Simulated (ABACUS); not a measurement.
**ScS under changes of volume**

One of the cells (17.233 Å³/atom); the others are scaled copies at fixed shape and fractional positions:

```xyz
2
Lattice="0.0000 2.5830 2.5830 2.5830 0.0000 2.5830 2.5830 2.5830 0.0000" Properties=species:S:1:pos:R:3 pbc="T T T"
Sc    2.5830    2.5830    2.5830
S     0.0000    0.0000    0.0000
```

```yaml
Program: ABACUS 3.10.1
Functional: PBE
Potentials_or_basis: PseudoDojo NC SR 0.4.1 PBE standard
Cutoff: 1361 eV
Density_cutoff: 5442 eV
Basis: TZDP LCAO (the cutoffs set its grid)
k_mesh: 9 × 9 × 9
Occupations: fermi-dirac, width 0.05 eV
Spin: no spin polarisation
```

```csv
volume (Å³/atom),energy over the lowest point (meV/atom),pressure (GPa)
16.199,51.12,11.2
16.544,30.19,8.3
16.889,15.15,5.7
17.233,?,?
17.578,0.57,1.3
17.923,0.00,-0.7
18.267,3.35,-2.4
```

Task: What does the run at 17.233 Å³/atom give?

Result: Energy over the lowest point 5.46 meV/atom; pressure 3.4 GPa.

Worked out: A Birch-Murnaghan fit of order 3 (a polynomial in V^(-2/3)) to the other rows has its minimum at 17.80 Å³/atom with B0 = V·E''(V) = 97 GPa and B' = 4.2. It gives 5.47 meV/atom at 17.233 Å³/atom, against the run's 5.46, and -dE/dV = 3.4 GPa, against 3.4.

Energies are extrapolated to zero smearing.

Caveats: the atomic orbitals were generated for these runs and aren't a published set; the basis of atomic orbitals isn't converged, which shifts pressures, moduli and gaps.

Run times: 7 timed runs behind this (PBE equation of state; inputs of 2 atoms) took 10 to 12 s of wall time each (median 11 s), on 4 MPI ranks of AMD EPYC 7B13 (Zen 3). Launch command: `OMP_NUM_THREADS=1 mpirun -np 4 abacus > log`. The hosts were shared with other jobs.
